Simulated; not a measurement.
# One structure, 3 elements: Ca2As, Ca2Sb, Ca2Bi

Plane-wave DFT with scalar-relativistic PAW potentials, cutoff 420 eV, Γ-centred meshes chosen by cell and gap, Gaussian smearing with energies taken to zero width. Every cell was relaxed (cell and atoms) in a run of its own, within the symmetry of its start. Functional: PBE.

All members share space group I4/mmm and the same sites; only the element on one set of sites changes (As, Sb, Bi). Members needn't be the stable form of their composition. Energies over the elements, where given, are against the elements' standard states in the same functional (H₂, N₂, O₂ and halogens uncorrected, Hg as a solid). The first member:

Space group I4/mmm (No. 139). a = 4.571 Å, b = 4.571 Å, c = 15.853 Å, α = 90.00°, β = 90.00°, γ = 90.00°
```tsv
atom	site	symmetry	x	y	z
Ca	4c	mmm.	0.0000	0.5000	0.0000
Ca	4e	4mm	0.0000	0.0000	0.3207
As	4e	4mm	0.0000	0.0000	0.1343
```

```csv
compound,V (Å³/atom),a (Å),c (Å),energy over elements (eV/atom)
Ca2As,27.61,4.571,15.853,-0.948
Ca2Bi,33.56,4.863,17.031,-0.775
```

Predict the member with Sb.

V (Å³/atom) 31.85, a (Å) 4.778, c (Å) 16.743, energy over elements (eV/atom) -0.893. Interpolating linearly in period between As and Bi would give 30.58 Å³/atom (4.0 % too small), with -0.861 eV/atom over the elements. Over the whole series the volume grows at each step down the group; none counts as gapped, but filled and empty bands lie within 0.1 eV of touching, so another magnetic order or functional may well open gaps; binding against the elements weakens. Less electronegative, larger anions gain less from charge transfer and lattice energy, in line with the weaker binding.

Spin-orbit coupling is left out, which matters for the bands of heavy elements. For Tl, Pb and Bi spin-orbit coupling shifts energies too.

Cost: 7 timed runs behind this took 4 s to 5.5 min of wall time each (median 23 s), on one thread of various Arm Neoverse and Intel Xeon processors (where recorded). Launch command of the longest: `dft run input.yaml --threads 1 --pin off --max-ram 2560MiB --backend cpu --events-out ev --progress --plain --runs-dir out`. Some hosts were shared with other jobs. The program was a development build.
